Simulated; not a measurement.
## PbS with Sn replacing Pb — Sn-119 Mössbauer parameters

Cell: a supercell of PbS (space group Cmcm) built from a Materials Project structure (computed, not necessarily an observed phase), with all atoms left at the host's positions.

Space group Amm2 (No. 38); a = 8.5586, b = 12.4797, c = 11.9826 Å.

| site | Wyckoff | site symmetry | x | y | z |
| --- | --- | --- | --- | --- | --- |
| Sn | 2b | mm2 | 0.5000 | 0.5000 | 0.7028 |
| Pb2 | 2a | mm2 | 0.0000 | 0.5000 | 0.7028 |
| Pb3 | 4e | m.. | 0.5000 | 0.6667 | 0.2028 |
| Pb4 | 4d | m.. | 0.0000 | 0.6667 | 0.2028 |
| Pb7 | 4c | .m. | 0.7500 | 0.5000 | 0.9639 |
| Pb9 | 8f | 1 | 0.7500 | 0.6667 | 0.4639 |
| S13 | 2b | mm2 | 0.5000 | 0.5000 | 0.4785 |
| S14 | 2a | mm2 | 0.0000 | 0.5000 | 0.4785 |
| S15 | 4e | m.. | 0.5000 | 0.6667 | 0.9785 |
| S16 | 4d | m.. | 0.0000 | 0.6667 | 0.9785 |
| S19 | 4c | .m. | 0.7500 | 0.5000 | 0.1881 |
| S21 | 8f | 1 | 0.7500 | 0.6667 | 0.6881 |

One atom of each set is listed; the run and its k-mesh use a cell of 24 atoms with edges of 8.65, 11.98, 8.56 Å.

All values are calculated (DFT, PBE, plane waves and PAW, scalar-relativistic, 420 eV cutoff, Γ-centred 3×3×2 k-points, Fermi–Dirac smearing 0.01 eV), not measured.

Isomer shifts (against SnO₂) follow from the electron density at the nucleus, δ = α(ρ − ρ₀), with α = 0.099 mm s⁻¹ a₀³ and ρ₀ = 183191.44 a₀⁻³ from a line fitted to 8 measured compounds at this level of theory (rms miss 0.12 mm/s). ΔE_Q = ½eQV_zz(1 + η²/3)^½ with Q = -0.132 b for the 23.9 keV state.

Q: Give the isomer shift and quadrupole splitting of each Sn site.

A: 

| site | atoms | first shell | ρ − ρ₀ (a₀⁻³) | δ (mm/s) | ΔE_Q (mm/s) | η |
| --- | --- | --- | --- | --- | --- | --- |
| Sn | 1 | 5 S at 2.69–2.99 Å | 35.9 | 3.55 | 0.99 | 0.06 |

The shift of Sn is typical of Sn(II), and the large splitting points to a stereochemically active lone pair.

The defect repeats with the cell of 24 atoms, so it feels its images: sites between two images don't show the values beside a lone defect, and zeros or small values of η there can come from the images' arrangement. Without spin–orbit coupling (the program notes it for Sn) the gradients can shift by some per cent, and by up to a factor of two, as the program warns. The neighbours have not yet relaxed around the defect (largest force 0.46 eV/Å), so a real crystal will differ. Shifts outside the range of the fitted compounds (-0.5 to 3.2 mm/s for Sn) are extrapolations.

Cost: the run behind this (24 atoms in its input) took 2.2 min on one thread of Arm Neoverse V1. Launch command: `dft run input.yaml --threads 1 --pin off --max-ram 3072MiB --backend cpu --events-out ev --progress --plain --runs-dir out`. The machine was shared with other jobs. The program was a development build.
